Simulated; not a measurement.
**Fixed-spin-moment curve of BeCo**

BeCo is taken as a measured crystal structure (space group Pm-3m), 2 atoms in the cell. Source: COD entry 9008806, which need not be the ambient phase.

```
Be Co
1.0
     2.60600    0.00000    0.00000
     0.00000    2.60600    0.00000
     0.00000    0.00000    2.60600
Be Co
1 1
Direct
  0.00000 0.00000 0.00000
  0.50000 0.50000 0.50000
```

Atoms are numbered from 1 in the order listed.

The calculation used DFT, PBE+U, PAW, plane waves, scalar-relativistic.

```json
{"Hubbard term (Dudarev form)": "U − J = 3.32 eV on Co d, on Löwdin-orthonormalised all-electron atomic orbitals", "Plane-wave cutoff": "420 eV", "k-point mesh": "10×10×10 (Γ-centred)", "Occupations": "Fermi–Dirac smearing, 0.1 eV", "Valence electrons": "19"}
```

The total moment includes the space between the atomic spheres.

A static U favours moments and orbital order; the result depends on U and need not be the measured state. The U is a test value, not one fitted to this metal, and a U on a metal's d shells tends to overstate moments.

Each run fixes N↑ − N↓ and starts with that moment spread in parallel over the Co atoms; no search for lower states follows. F is the free energy per cell, and F(lowest) that of the lowest run, the runs with a free moment included. Each row is one local solution, which need not be the lowest state at that M. The run at M = 0 starts without moments and gives the spin-unpolarised solution. The cell holds one magnetic atom, so only parallel order fits; orders in a larger cell may lie lower. The program warns that the SCF threshold is loose for stress, so pressures can be off by 0.1 GPa or more.

The run at M = 0.90 μB took 1.6 s on 2 threads of Arm Neoverse V2, on a shared host, peak memory 0.28 GiB.

```csv
fixed M (μB/cell),F − F(lowest) (meV/cell),moments of Co2 (μB),pressure (GPa)
0.00,0,0.00,-5.4
0.22,5,0.24,-5.1
0.45,10,0.52,-3.8
0.67,18,0.75,-2.5
0.90,68,0.98,-0.5
1.12,135,1.20,2.2
1.35,229,1.40,4.9
1.57,328,1.57,7.8
1.80,448,1.74,11.1
```

The lowest fixed-moment run is the one at M = 0.00 μB (0 meV). With the constraint released: “usual moment, free total moment [Co2 3.00 μB]” ends at 0.00 μB, 0 meV; “usual moment scaled by 0.1, free total moment [Co2 0.30 μB]” ends at 0.00 μB, 0 meV.
